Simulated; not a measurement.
Runs of the program on TlS. The structure is cubic, space group Pm-3m (No. 221). The conventional cell has a = 3.596 Å, b = 3.596 Å, c = 3.596 Å, α = 90.00°, β = 90.00°, γ = 90.00°. Tl (site symmetry m-3m) has 8 S at 3.11 Å as nearest neighbours. Around S (site symmetry m-3m) lie 8 Tl at 3.11 Å. The cell comes from a database or a generator and needn't be the stable form of this composition.

```csv
level,gap on the mesh (eV),pressure (GPa),relaxed volume (Å³/atom)
PBEsol+D3(BJ),none,0.0,20.67
PBEsol+D4,none,0.0,21.05
PBEsol+D3(BJ)-ATM,none,0.0,20.79
PBEsol,none,0.0,(a)
```

Alike in all rows: task relaxation of cell and atoms; potentials or basis built-in PAW; no spin polarisation; cell relaxed; k mesh 7 × 7 × 7; cutoff (eV) 420; smearing fermi-dirac 0.05 eV.

Problem. Estimate the missing entries.

Solution. (a) 21.64.

Caveats: the plane-wave basis is chosen anew once the cell has moved, so the energies of steps on either side of that aren't comparable; the PAW data sets come from PBE, with cores solved anew for the run's functional, which leaves a small shift of forces and pressure; pairwise dispersion overbinds metals, which lowers pressure and volume (some runs).

A k mesh can miss the band edges, and the runs leave out spin-orbit coupling on Tl.

A gap of «none» marks a metal or a gap under the smearing width.

Timing: 4 timed runs behind this (inputs of 2 atoms) needed 2.2 to 2.5 s of wall time each, on 2 threads of Intel Xeon 6975P-C (Granite Rapids). For example: PBEsol+D3(BJ) cell relaxation, 2.2 s; PBEsol+D4 cell relaxation, 2.3 s; PBEsol cell relaxation, 2.3 s. This isn't a like-for-like benchmark. The hosts were shared, so the times are rough. The program was a development build.
